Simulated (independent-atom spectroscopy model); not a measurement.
# BaB₂S₄: photoelectron survey

Material: BaB₂S₄, density 3.247 g/cm³ (from a cell in the Crystallography Open Database). Peak areas are calculated for a homogeneous solid (computed cross sections, dipole angular factors, TPP-2M paths, tabulated binding energies of the elements, no chemical shifts). The TPP-2M gap parameter is set to 0, which shortens the paths if the solid is an insulator. Listed are full shells bound by more than 14 eV, with kinetic energy above 150 eV and area above 1 % of the strongest (a doublet is listed only if both partners pass the cuts on binding and kinetic energy, and then whole if its stronger partner passes 1 %); Auger lines and the 2s levels of N, O and F are left out, and shallow levels are bands in real solids.

Conditions: photon energy 1486.7 eV, 54.7° between source and analyser.

Peaks as binding energy (eV) (assignment, relative intensity): 14.8 (Ba 5p3/2, 2.8), 17.0 (Ba 5p1/2, 1.4), 30.3 (Ba 5s, 1.4), 89.9 (Ba 4d5/2, 23.0), 92.6 (Ba 4d3/2, 15.9), 162.5 (S 2p3/2, 28.1), 163.6 (S 2p1/2, 14.3), 178.6 (Ba 4p3/2, 17.2), 188.0 (B 1s, 6.1), 192.0 (Ba 4p1/2, 8.4), 230.9 (S 2s, 35.4), 253.5 (Ba 4s, 6.8), 780.5 (Ba 3d5/2, 100.0), 795.7 (Ba 3d3/2, 68.0), 1063.0 (Ba 3p3/2, 32.6), 1137.0 (Ba 3p1/2, 13.1), 1293.0 (Ba 3s, 6.5).

Question: How do the shares of the listed intensity compare with the atomic fractions?

Answer: Ba: 78.0 % of the intensity, 14.3 % of the atoms; S: 20.4 % of the intensity, 57.1 % of the atoms; B: 1.6 % of the intensity, 28.6 % of the atoms. Subshell cross sections and mean free paths differ from peak to peak.
